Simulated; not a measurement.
## Ti6Sn5, one structure, two calculations

Cell: an entry of the Crystallography Open Database (COD), ions relaxed with PBE at fixed cell.

```cif
data_Ti6Sn5
_symmetry_space_group_name_H-M 'P6_3/mmc'
_symmetry_Int_Tables_number 194
_cell_length_a 9.2200
_cell_length_b 9.2200
_cell_length_c 5.6900
_cell_angle_alpha 90.000
_cell_angle_beta 90.000
_cell_angle_gamma 120.000
loop_
_atom_site_label
_atom_site_type_symbol
_atom_site_symmetry_multiplicity
_atom_site_Wyckoff_symbol
_atom_site_fract_x
_atom_site_fract_y
_atom_site_fract_z
Ti1 Ti 6 h 0.1563 0.3126 0.2500
Ti7 Ti 6 g 0.5000 0.0000 0.0000
Sn13 Sn 2 c 0.3333 0.6667 0.2500
Sn15 Sn 2 a 0.0000 0.0000 0.0000
Sn17 Sn 6 h 0.7957 0.5913 0.2500
```

One atom of each set is listed.

First run. Method: Kohn–Sham DFT, PBE, plane waves and PAW, scalar-relativistic, 420 eV cutoff, Γ-centred 4×4×6 k-points, Fermi–Dirac smearing 0.05 eV.

| site | V_zz (10²¹ V/m²) | η |
| --- | --- | --- |
| Ti1 | 1.60 | 0.85 |
| Ti7 | 4.58 | 0.16 |
| Sn13 | 23.9 | 0.00 |
| Sn15 | 13.71 | 0.00 |
| Sn17 | 24.5 | 0.74 |

Second run. The same atoms and settings, except that the functional is r2SCAN and the cutoff is 500 eV.

Task: Given the first result, estimate the second.

Result: 

| site | V_zz | η | change of V_zz |
| --- | --- | --- | --- |
| Ti1 | -1.57 | 0.99 | – |
| Ti7 | 4.62 | 0.10 | +0.04 |
| Sn13 | 24.0 | 0.00 | +0.08 |
| Sn15 | 14.17 | 0.00 | +0.46 |
| Sn17 | 24.3 | 0.73 | -0.21 |

The largest change of V_zz along a kept axis is on Sn15, from 13.71 to 14.17. In per cent, |V_zz| changes by +1 on Ti, -1 to +3 on Sn (all sites that start above 2). On Ti1 the largest principal value lies along another axis in the second run, so the two V_zz can't be compared directly. Isomer shifts (Sn against SnO₂, from the density at the nucleus and a line fitted to measured compounds for each functional; the lines scatter by about 0.1 mm/s, so smaller changes between functionals mean little): Sn13 1.70 → 1.75 mm/s; Sn15 1.85 → 1.90 mm/s; Sn17 1.74 → 1.80 mm/s.

With no gap above 0.1 eV, as in a metal, the gradients can converge slowly in k. Without spin–orbit coupling (the program notes it for Sn) the gradients can shift by some per cent, and by up to a factor of two, as the program warns.
For the second run: With these PAW files V_zz is typically within 2 to 3 % of all-electron values, but misses above 10 % occur on Sn.

Of two timed runs behind this (inputs of 22 atoms), the shorter needed 70 s of wall time and the longer 81 s, on one thread of AMD EPYC 9R45 (Zen 5). Launch command: `dft run input.yaml --threads 1 --pin off --max-ram 3072MiB --backend cpu --events-out ev --progress --plain --runs-dir out`. The hosts were shared with other jobs. The program was a development build.
